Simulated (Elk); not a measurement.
## GdTlTe2 (R-3m): Kerr rotation and ellipticity

```
Gd Tl Te
1.0
     2.24620    1.29684    8.12865
    -2.24620    1.29684    8.12865
     0.00000   -2.59369    8.12865
Gd Tl Te
1 1 2
Direct
  0.00000 0.00000 0.00000
  0.50000 0.50000 0.50000
  0.73841 0.73841 0.73841
  0.26159 0.26159 0.26159
```

The geometry is a structure from the Materials Project, held fixed and not relaxed.

Functional, mesh and filling: LDA, 6×6×6 k mesh, Fermi–Dirac smearing of 0.05 eV. Elk is version 11.2.3 with local patches, all-electron APW+lo. Site moments are integrated in spheres about the atoms. Seed fields start moments on Gd1↓.

Spin–orbit coupling is on, with moments along z. The ground state is converged again, to looser thresholds, on a 9×9×9 mesh, where the moments are read and the optical conductivity of independent particles is summed with a Lorentzian width of 0.4 eV and a Drude term of the same width. θ + iε = −σxy/(σxx √(1 + 4πiσxx/ω)) for light along z, polarised along x, and the spin magnetisation along +z, which has the majority spins' angular momentum along −z.

Site moments (μB): Gd1 -6.81, Tl2 0.00, Te3 0.01, Te4 0.01. Cell moment -6.87 μB. Orbital moments in the spheres (μB, signed like the spin moments): Gd1 -0.257, Tl2 0.000, Te3 -0.005, Te4 -0.005.

Task: Where is the Kerr rotation largest under 7 eV, and what does the spectrum look like?

Result: -0.35° at 0.5 eV.
```
ħω (eV)  rotation θ (°)  ellipticity ε (°)  Re σxx (10¹⁵ s⁻¹)  ω Im σxy (10³⁰ s⁻²)
   0.30          -0.216             +0.116               1.14               +0.004
   0.50          -0.352             -0.036               0.98               +0.010
   0.70          -0.234             -0.210               0.94               +0.015
   0.90          -0.105             -0.178               0.98               +0.015
   1.10          -0.094             -0.118               1.08               +0.011
   1.30          -0.132             -0.120               1.20               +0.010
   1.50          -0.135             -0.183               1.38               +0.027
   1.70          -0.077             -0.234               1.63               +0.066
   1.90          -0.010             -0.249               1.95               +0.113
   2.10          +0.071             -0.253               2.33               +0.170
   2.29          +0.169             -0.203               2.73               +0.192
   2.49          +0.221             -0.105               3.13               +0.136
   2.69          +0.226             +0.001               3.60               +0.022
   2.89          +0.179             +0.106               4.13               -0.150
   3.09          +0.071             +0.170               4.58               -0.269
   3.29          -0.059             +0.137               4.97               -0.182
   3.49          -0.100             +0.026               5.30               +0.044
   3.69          -0.054             -0.052               5.47               +0.140
   3.89          +0.020             -0.074               5.43               +0.069
   4.09          +0.091             -0.041               5.30               -0.093
   4.29          +0.124             +0.033               5.15               -0.236
   4.49          +0.103             +0.109               4.92               -0.253
   4.69          +0.050             +0.157               4.58               -0.158
   4.89          -0.006             +0.174               4.21               -0.034
   5.09          -0.060             +0.176               3.82               +0.075
   5.29          -0.113             +0.165               3.45               +0.158
   5.49          -0.161             +0.131               3.14               +0.208
   5.69          -0.188             +0.093               2.91               +0.217
   5.89          -0.232             +0.051               2.76               +0.242
   6.09          -0.251             -0.068               2.70               +0.257
   6.29          -0.123             -0.172               2.74               +0.149
   6.49          +0.017             -0.096               2.82               +0.003
   6.68          +0.022             +0.015               2.91               -0.027
   6.88          -0.014             +0.081               2.96               -0.004
```

Elk makes no search for lower states. An unnamed-code run of the same cell ends with similar spin moments, but no second code checked the orbital moments or the optical spectrum, which moves with the basis, the empty states and the mesh. Without U a semilocal functional puts the f levels too near the Fermi level, which can change moments and the order of magnetic states; site and cell moments are spin moments. With open f shells a run can end in a state that isn't the lowest. Elk adds the coupling by second variation, which makes splittings of heavy p states low. None of this fixes the real material's magnetic order: only patterns that fit the cell were computed, at zero temperature, with a functional that can overstate moments.

The Elk run behind this (4 atoms in its input) took 26 min of wall time on 2 threads of Arm Neoverse N1. Command: `OMP_NUM_THREADS=2 elk`. The host was shared with other jobs.
